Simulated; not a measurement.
Runs of the program on LaP. It takes space group Fm-3m (No. 225, cubic). The conventional cell has a = 6.025 Å, b = 6.025 Å, c = 6.025 Å, α = 90.00°, β = 90.00°, γ = 90.00°. La (site symmetry m-3m) is surrounded by 6 P at 3.01 Å. Around P (site symmetry m-3m) lie 6 La at 3.01 Å.

| task | level | cell | cutoff (eV) | basis error allowed | gap on the mesh (eV) | pressure (GPa) | V0 of scaled cells (Å³/atom) | B0 (GPa) |
| --- | --- | --- | --- | --- | --- | --- | --- | --- |
| equation of state | r2SCAN | as given | - | 0.001 eV/atom | - | - | (b) | 76 |
| equation of state | PBEsol | as given | - | 0.0005 eV/atom | - | - | 26.72 | 77 |
| single point | PBEsol | atoms moved at random, drawn with an rms of 0.05 Å | 157 | 0.001 eV/atom | none | -1.6 | - | - |
| single point | PBEsol | as given | 152 | 0.001 eV/atom | none | -1.7 | - | - |
| equation of state | LDA | as given | - | 0.001 eV/atom | - | - | (a) | 81 |

Alike in all rows: potentials or basis all-electron LAPW, scalar-relativistic; no spin polarisation; k mesh 8 × 8 × 8; smearing fermi-dirac 0.05 eV.

Estimate the missing entries.

(a) 26.19; (b) 27.99.

A k mesh can miss the band edges, and the runs leave out spin-orbit coupling on La.

A gap of «none» marks a metal or a gap under the smearing width.

Wall-clock times with 2 atoms in the input: PBEsol single point (2 runs), 2.3 to 25 s each; LDA equation of state, 18 s; PBEsol equation of state, 19 s; r2SCAN equation of state, 25 s. They ran on 2 threads of AMD EPYC 7R43 (Zen 3). This isn't a like-for-like benchmark. The hosts were shared with other jobs. The program was a development build.
